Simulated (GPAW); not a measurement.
MgSi:

```
CELL_PARAMETERS angstrom
2.90839 0.00000 0.00000
0.00000 2.90839 0.00000
0.00000 0.00000 4.10343
ATOMIC_POSITIONS crystal
Si 0.50000 0.50000 0.50000
Mg 0.00000 0.00000 0.00000
```

The cell comes from a database or a generator and needn't be the stable form of this composition.

* Program: GPAW 26.7.0
* Task: relaxation of cell and atoms
* Functional: PBEsol
* Dispersion: D3(BJ)+ATM
* Potentials or basis: PAW data sets generated in the run's folder for this functional
* Cutoff: 800 eV
* Basis: pw
* k mesh: 8 × 8 × 6
* Occupations: fermi-dirac, width 0.05 eV
* Spin: no spin polarisation

At the start: pressure -4.4 GPa; volume 17.35 Å³/atom.

Question: How do energy, volume and symmetry change on relaxing?

Answer: Over 4 steps the energy falls by 18.2 meV/atom and the volume is 16.28 Å³/atom (-6.2 %); space group P4/mmm (No. 123, to 0.05 Å).

Step by step:
```tsv
step	energy change (eV)	largest force (eV/Å)	pressure (GPa)	volume (Å³)
1	0.0000	0.0000	-4.43	34.71
2	-0.0106	0.0000	-3.80	34.36
3	-0.0362	0.0000	0.39	32.40
4	-0.0365	0.0000	-0.03	32.56
```

Final structure:
```
CELL_PARAMETERS angstrom
2.86376 0.00000 0.00000
0.00000 2.86376 0.00000
0.00000 0.00000 3.97066
ATOMIC_POSITIONS crystal
Si 0.50000 0.50000 0.50000
Mg 0.00000 0.00000 0.00000
```

Caveat: the real-space grid changes only in steps as the cell moves; pairwise dispersion overbinds metals, which lowers pressure and volume.

Run time: the GPAW run behind this (2 atoms in its input) took 59 s on one thread of Arm Neoverse V2. The host was shared, so the time is rough.
